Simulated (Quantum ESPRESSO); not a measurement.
# NbRu under changes of volume

One of the cells (16.155 Å³/atom); the others are scaled copies at fixed shape and fractional positions:

```
CELL_PARAMETERS angstrom
2.32893 -1.63712 0.00000
2.32893 1.63712 0.00000
-0.01449 0.00000 4.23709
ATOMIC_POSITIONS crystal
Ru 0.50000 0.50000 0.50000
Nb 0.00000 0.00000 0.00000
```

The cell comes from a database or a generator and needn't be the stable form of this composition.

| Item | Value |
| --- | --- |
| Program | Quantum ESPRESSO 7.5 |
| Functional | PBEsol |
| Potentials or basis | GBRV 1.5 PBEsol |
| Cutoff | 612 eV |
| Density cutoff | 4898 eV |
| k mesh | 10 × 10 × 6 |
| Occupations | fermi-dirac, width 0.05 eV |
| Spin | no spin polarisation |

| volume (Å³/atom) | energy over the lowest point (meV/atom) | pressure (GPa) |
| --- | --- | --- |
| 15.186 | ? | ? |
| 15.509 | 0.00 | -1.6 |
| 15.832 | 7.90 | -6.4 |
| 16.155 | 24.96 | -10.7 |
| 16.478 | 50.23 | -14.5 |
| 16.801 | 82.82 | -18.0 |
| 17.124 | 121.93 | -21.0 |

Question: What does the run at 15.186 Å³/atom give?

Answer: Energy over the lowest point 2.37 meV/atom; pressure 3.7 GPa.

Worked out: A Birch-Murnaghan fit of order 3 (a polynomial in V^(-2/3)) to the other rows has its minimum at 15.42 Å³/atom, just outside them, with B0 = V·E''(V) = 251 GPa and B' = 4.4 at fixed shape and positions, which overstates the stiffness. It gives 2.39 meV/atom at 15.186 Å³/atom, against the run's 2.37, and -dE/dV = 3.9 GPa, against 3.7.

Energies are extrapolated to zero smearing.

Cost: 7 timed runs behind this (PBEsol single point; inputs of 2 atoms) needed 27 to 30 s of wall time each (median 29 s), on 2 MPI ranks of Arm Neoverse V2. Launch command: `OMP_NUM_THREADS=1 mpirun -n 2 pw.x -nk 2 -in pw.in > pw.out`. The hosts were shared, so the times are rough.
